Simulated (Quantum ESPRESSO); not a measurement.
# WN2 under changes of volume

One of the cells (13.180 Å³/atom); the others are scaled copies at fixed shape and fractional positions:

```
W N
1.0
     1.44500    0.83427    5.46667
    -1.44500    0.83427    5.46667
     0.00000   -1.66854    5.46667
W N
1 2
Direct
  0.00000 0.00000 0.00000
  0.82300 0.82300 0.82300
  0.17700 0.17700 0.17700
```

- Program: Quantum ESPRESSO 7.5
- Functional: PBEsol
- Potentials or basis: GBRV 1.5 PBEsol
- Cutoff: 762 eV
- Density cutoff: 6095 eV
- k mesh: 11 × 11 × 11
- Occupations: fermi-dirac, width 0.05 eV
- Spin: no spin polarisation

```csv
volume (Å³/atom),energy over the lowest point (meV/atom),pressure (GPa),largest force (eV/Å)
12.390,0.00,-18.2,0.501
12.653,31.65,-20.6,0.404
12.917,67.18,-22.8,0.318
13.180,106.21,-24.8,0.239
13.444,148.34,-26.6,0.166
13.708,193.21,-28.1,0.098
13.971,?,?,?
```

Task: What does the run at 13.971 Å³/atom give?

Result: Energy over the lowest point 240.49 meV/atom; pressure -29.5 GPa; largest force 0.033 eV/Å.

Worked out: A Birch-Murnaghan fit of order 3 (a polynomial in V^(-2/3)) to the other rows has no minimum within the range. It gives 240.30 meV/atom at 13.971 Å³/atom, against the run's 240.49, and -dE/dV = -29.4 GPa, against -29.5.

Energies are extrapolated to zero smearing.

Timing: 7 timed runs behind this (PBEsol single point; inputs of 3 atoms) took 2.2 to 2.5 min of wall time each (median 2.2 min), on 2 MPI ranks of Arm Neoverse V2. Launch command: `OMP_NUM_THREADS=1 mpirun -n 2 pw.x -nk 2 -in pw.in > pw.out`. The hosts were shared with other jobs, which can slow a run.
